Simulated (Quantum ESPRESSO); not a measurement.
# BP under changes of volume

One of the cells (11.643 Å³/atom); the others are scaled copies at fixed shape and fractional positions:

```
P B
1.0
     3.18832    0.00000    0.00000
    -1.59416    2.76116    0.00000
     0.00000    0.00000    5.29007
P B
2 2
Cartesian
  0.0000 1.8408 1.9816
  1.5942 0.9204 4.6267
  0.0000 1.8408 0.0022
  1.5942 0.9204 2.6472
```

Measurements of this composition are mostly on another form, of space group No. 216.

* Program: Quantum ESPRESSO 7.5
* Functional: PBE
* Potentials or basis: SSSP 1.3 efficiency PBE
* Cutoff: 748 eV
* Density cutoff: 5987 eV
* k mesh: 10 × 10 × 5
* Occupations: fermi-dirac, width 0.05 eV
* Spin: no spin polarisation

```csv
volume (Å³/atom),energy over the lowest point (meV/atom),pressure (GPa),gap on the mesh (eV),largest force (eV/Å)
10.944,?,?,?,?
11.177,15.52,9.1,1.00,0.030
11.410,5.11,5.2,1.09,0.017
11.643,0.10,1.6,1.17,0.005
11.876,0.00,-1.6,1.22,0.006
12.108,4.36,-4.5,1.25,0.017
12.341,12.78,-7.2,1.28,0.027
```

Question: What does the run at 10.944 Å³/atom give?

Answer: Energy over the lowest point 31.88 meV/atom; pressure 13.4 GPa; gap on the mesh 0.91 eV; largest force 0.044 eV/Å.

Worked out: A Birch-Murnaghan fit of order 3 (a polynomial in V^(-2/3)) to the other rows has its minimum at 11.76 Å³/atom with B0 = V·E''(V) = 162 GPa and B' = 3.8 at fixed shape and positions, which overstates the stiffness. It gives 31.88 meV/atom at 10.944 Å³/atom, against the run's 31.88, and -dE/dV = 13.4 GPa, against 13.4. A parabola through the other rows of the gap, of slope 5.81 eV per unit of ln V there, extrapolates to 0.89 eV, against the run's 0.91.

Energies are extrapolated to zero smearing.

Caveats: an odd mesh through Γ misses points on the zone boundary, where band edges often lie.

Cost: 7 timed runs behind this (PBE single point; inputs of 4 atoms) took 23 to 29 s of wall time each (median 27 s), on one thread of Arm Neoverse V1. Launch command: `OMP_NUM_THREADS=1 pw.x -in pw.in > pw.out`. The hosts were shared, so the times are rough.
